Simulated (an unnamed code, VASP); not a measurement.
Two plane-wave programs on GaAs

```
As Ga
1.0
    -2.46142    2.61404    1.47487
     2.46142   -2.61404    1.47487
     2.46142    2.61404   -1.47487
As Ga
1 1
Direct
  0.95242 0.95242 0.00000
  0.60206 0.10206 0.50000
```

Change from the starting cell: volume scaled by 0.98.

Alike in both runs: task single point; functional PBE; k mesh 10 × 10 × 10; occupations fermi-dirac, width 0.05 eV; no spin polarisation.

|  | VASP | unnamed code |
| --- | --- | --- |
| version | VASP 6.6.1 | unnamed code |
| potentials or method | VASP PAW PBE potentials, release 64 (As, Ga_d) | unnamed-code PAW |
| plane-wave cutoff (eV) | 520 | 420 |
| valence electrons in the cell | 18 | 28 |

```tsv
	VASP	unnamed code	unnamed code less VASP
gap on the k mesh at the Fermi level (eV)	none	none	-
pressure (GPa)	1.4	1.2	-0.17
largest component of the traceless stress (GPa)	0.79	0.82	+0.038
rms of the force components (eV/Å)	0.006	0.008	+0.0016
```

Atom by atom the forces differ by 0.002 eV/Å (rms over components). A gap of «none» marks a metal or a gap that the smearing closes. The functional is the same, so the differences come from potentials, cutoffs and numerics. The two sets of potentials don't hold the same shells in valence.

How long it took:

- unnamed code: 5.2 s of wall time on 2 threads of an Arm Neoverse V2, started by `dft run input.yaml --threads 2 --pin off --max-ram 5120MiB --backend cpu --events-out ev --progress --plain --runs-dir out`.

Each time is that of a single run on a shared host, so it is rough. A time includes anything else that the run computed. The unnamed code was a development build. These times show the scale of the cost.
